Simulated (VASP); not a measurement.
# Settings for AgBr: band structure

AgBr, Fm-3m (no. 225), 2 atoms in the cell. SCAN; PAW potentials Ag, Br (PBE set). VASP 6.6.1.

Wanted: band energies at the path's corners within 0.02 eV; smallest gap over path and mesh within 0.01 eV.

What the run is for: bands; Route: KPOINTS_OPT.

Caution: the series after EDIFF ran at its loose choice, so their scatter is partly unfinished convergence.

Band energies at the path's corners: the two highest filled and two next bands alone, counted from the valence top.

POSCAR:
```
AgBr
1.0
    0.0000000000      2.8701500000      2.8701500000
    2.8701500000      0.0000000000      2.8701500000
    2.8701500000      2.8701500000      0.0000000000
Ag Br
1 1
Direct
    0.0000000000      0.0000000000      0.0000000000
    0.5000000000      0.5000000000      0.5000000000
```

The series start from Plane-wave cutoff (eV): 290; k-point mesh: 5 × 5 × 5; Electronic threshold (eV): 1e-6; Precision mode (PREC): Accurate; Bands in all (NBANDS): 21; Aspherical gradient terms in the spheres (LASPH): yes; Highest l that the mixer handles (LMAXMIX): 4. Each series keeps the choices made before it, and each single choice may use up half of a tolerance.

## Plane-wave cutoff (eV)

| Plane-wave cutoff (eV) | Band energies at the path's corners, largest deviation (eV) | Smallest gap over path and mesh (eV) |
|---|---|---|
| 200 | 0.121 | 1.203 |
| 250 | 0.019 | 1.150 |
| 290 | 0.018 | 1.141 |
| 320 | 0.014 | 1.144 |
| 400 | 0.002 | 1.153 |
| 500 (reference) | 0.000 | 1.154 |

Chosen: 400, the loosest value from which every tighter one stays within half of the tolerance.

## k-point mesh

| k-point mesh | Band energies at the path's corners, largest deviation (eV) | Smallest gap over path and mesh (eV) |
|---|---|---|
| 2 × 2 × 2 | 0.197 | 1.057 |
| 3 × 3 × 3 | 0.040 | 1.141 |
| 4 × 4 × 4 | 0.008 | 1.150 |
| 5 × 5 × 5 | 0.002 | 1.153 |
| 7 × 7 × 7 | 0.000 | 1.154 |
| 8 × 8 × 8 (reference) | 0.000 | 1.154 |

Chosen: 4 × 4 × 4.

## Electronic threshold (eV)

| Electronic threshold (eV) | Band energies at the path's corners, largest deviation (eV) | Smallest gap over path and mesh (eV) | Time (s) |
|---|---|---|---|
| 0.001 | 0.002 | 1.148 | 34 |
| 0.0001 | 0.000 | 1.150 | 38 |
| 1e-5 | 0.000 | 1.150 | 43 |
| 1e-6 | 0.000 | 1.150 | 45 |
| 1e-7 (reference) | 0.000 | 1.150 | 52 |

Chosen: 0.001.

## Precision mode (PREC)

| Precision mode (PREC) | Band energies at the path's corners, largest deviation (eV) | Smallest gap over path and mesh (eV) | Time (s) |
|---|---|---|---|
| SingleN | 0.028 | 1.163 | 16 |
| Normal | 0.005 | 1.151 | 17 |
| Accurate (reference) | 0.000 | 1.148 | 34 |

Chosen: Normal.

## Bands in all (NBANDS)

| Bands in all (NBANDS) | Band energies at the path's corners, largest deviation (eV) | Smallest gap over path and mesh (eV) | Time (s) |
|---|---|---|---|
| 11 | 0.004 | 1.148 | 11 |
| 12 | 0.006 | 1.150 | 12 |
| 13 | 0.003 | 1.151 | 12 |
| 15 | 0.002 | 1.151 | 14 |
| 21 | 0.001 | 1.151 | 17 |
| 31 (reference) | 0.000 | 1.151 | 23 |

Chosen: 11.

## Aspherical gradient terms in the spheres (LASPH)

| Aspherical gradient terms in the spheres (LASPH) | Band energies at the path's corners, largest deviation (eV) | Smallest gap over path and mesh (eV) | Time (s) |
|---|---|---|---|
| yes | 0.000 | 1.148 | 11 |
| no | 0.020 | 1.139 | 7.6 |

Chosen: yes; no other choice that stays within half of the tolerance saves 30 % of the time.

## Highest l that the mixer handles (LMAXMIX)

| Highest l that the mixer handles (LMAXMIX) | Band energies at the path's corners, largest deviation (eV) | Smallest gap over path and mesh (eV) | Time (s) |
|---|---|---|---|
| 4 | 0.000 | 1.148 | 11 |
| 2 | 0.001 | 1.147 | 12 |
| 6 | 0.000 | 1.148 | 13 |

Chosen: 4.

## All choices together

| Input | Band energies at the path's corners, largest deviation (eV) | Smallest gap over path and mesh (eV) |
|---|---|---|
| the program's defaults (naive) | 0.058 | 1.126 |
| chosen settings | 0.014 | 1.148 |
| reference settings throughout | 0.000 | 1.155 |

The tolerance is met.

## The input

INCAR:
```
SYSTEM = AgBr
METAGGA = SCAN
ISMEAR = 0
SIGMA = 0.03
LWAVE = .False.
LCHARG = .False.
NBANDS = 11
PREC = Normal
LASPH = .True.
LREAL = .False.
ALGO = Normal
EDIFF = 0.001
NELM = 120
GGA_COMPAT = .False.
ENCUT = 400
EFERMI = MIDGAP
LMAXMIX = 4
LMIXTAU = .True.
```

KPOINTS:
```
Automatic mesh
0
Gamma
  4 4 4
  0 0 0
```

KPOINTS_OPT:
```
path GXWKGLUWLK,UX
5
line-mode
reciprocal
 0.0000000000  0.0000000000  0.0000000000  G
 0.5000000000  0.0000000000  0.5000000000  X

 0.5000000000  0.0000000000  0.5000000000  X
 0.5000000000  0.2500000000  0.7500000000  W

 0.5000000000  0.2500000000  0.7500000000  W
 0.3750000000  0.3750000000  0.7500000000  K

 0.3750000000  0.3750000000  0.7500000000  K
 0.0000000000  0.0000000000  0.0000000000  G

 0.0000000000  0.0000000000  0.0000000000  G
 0.5000000000  0.5000000000  0.5000000000  L

 0.5000000000  0.5000000000  0.5000000000  L
 0.6250000000  0.2500000000  0.6250000000  U

 0.6250000000  0.2500000000  0.6250000000  U
 0.5000000000  0.2500000000  0.7500000000  W

 0.5000000000  0.2500000000  0.7500000000  W
 0.5000000000  0.5000000000  0.5000000000  L

 0.5000000000  0.5000000000  0.5000000000  L
 0.3750000000  0.3750000000  0.7500000000  K

 0.6250000000  0.2500000000  0.6250000000  U
 0.5000000000  0.0000000000  0.5000000000  X
```

Commands:
```
cat potpaw_PBE.64/Ag/POTCAR potpaw_PBE.64/Br/POTCAR > POTCAR
mpirun -np 1 vasp_std > vasp.out
```

Limits: SCAN gaps are mostly well below measured ones; 5 points a segment give these numbers, but are too few to draw the bands.

The chosen input took VASP 6.6.1 11 s on 1 core (Intel Xeon 6975P-C (Granite Rapids)), a shared host.

## An input that fails: one k point for a small cell

It runs to its end, but against the unchanged starting input it is off by 0.871 eV in the band energies at the path's corners, 0.284 eV in the smallest gap over path and mesh.

k mesh: 5 × 5 × 5 becomes 1 × 1 × 1.

Changes against the starting input:
```
- NELM = 120
+ NELM = 90
```
